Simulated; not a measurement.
Crystal: PIr2.

```
Ir P
1.0
     0.00000    2.76750    2.76750
     2.76750    0.00000    2.76750
     2.76750    2.76750    0.00000
Ir P
2 1
Direct
  0.75000 0.75000 0.75000
  0.25000 0.25000 0.25000
  0.00000 0.00000 0.00000
```

Base run:

```yaml
Program: an electronic-structure code
Functional: r2SCAN
Potentials_or_basis: all-electron LAPW, scalar-relativistic
Cutoff: 263 eV (chosen from the basis error)
Basis_error_allowed: 0.002 eV/atom
k_mesh: 8 × 8 × 8
Occupations: fermi-dirac, width 0.05 eV
Spin: no spin polarisation
```

Its results: pressure 2.2 GPa.

Problem. The run is repeated on the same cell with these changes: functional from r2SCAN to PBEsol. What comes out?

Solution. Pressure -0.2 GPa.

Of two timed runs behind this (inputs of 3 atoms), the shorter took 6.8 s of wall time and the longer 7.6 s, on 2 threads of AMD EPYC 9R45 (Zen 5). The hosts were shared, and the program was a development build.
